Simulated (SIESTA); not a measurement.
## TlS under changes of volume

One of the cells (23.708 Å³/atom); the others are scaled copies at fixed shape and fractional positions:

```
Tl S
1.0
     3.61945    0.00000    0.00000
     0.00000    3.61945    0.00000
     0.00000    0.00000    3.61945
Tl S
1 1
Direct
  0.50000 0.50000 0.50000
  0.00000 0.00000 0.00000
```

The cell comes from a database or a generator and needn't be the stable form of this composition.

| Quantity | Value |
| --- | --- |
| Program | SIESTA 5.4.2 |
| Functional | PBE |
| Potentials or basis | PseudoDojo 0.4 standard (PBE files) |
| Basis | DZP (energy shift 0.002 Ry; radii capped at 9.5 bohr) |
| Grid cutoff | 500 Ry |
| Energy shift | 0.002 Ry |
| k mesh | 7 × 7 × 7 |
| Occupations | fermi-dirac, width 0.05 eV |
| Spin | no spin polarisation |

| volume (Å³/atom) | energy over the lowest point (meV/atom) | pressure (GPa) |
| --- | --- | --- |
| 21.849 | 22.18 | 4.4 |
| 22.314 | 11.53 | 3.1 |
| 22.778 | ? | ? |
| 23.708 | 0.00 | -0.1 |
| 24.173 | 1.76 | -1.0 |
| 24.638 | 5.81 | -1.7 |

**Question.** What does the run at 22.778 Å³/atom give?

**Answer.** Energy over the lowest point 4.53 meV/atom; pressure 1.9 GPa.

Worked out: A Birch-Murnaghan fit of order 3 (a polynomial in V^(-2/3)) to the other rows has its minimum at 23.62 Å³/atom with B0 = V·E''(V) = 46 GPa and B' = 4.9. It gives 4.56 meV/atom at 22.778 Å³/atom, against the run's 4.53, and -dE/dV = 1.8 GPa, against 1.9.

Energies are extrapolated to zero smearing.

Caveats: semicore shells carry a single zeta, which can move pressures by several GPa and volumes by a few percent; the basis of atomic orbitals isn't converged, which shifts pressures, moduli and gaps.

Timing: 6 timed runs behind this (PBE single point; inputs of 2 atoms) needed 36 to 41 s of wall time each (median 39 s), on one thread of Arm Neoverse V1. Launch command of the longest: `siesta < TlS.fdf > TlS.out 2>&1`. The hosts were shared with other jobs.
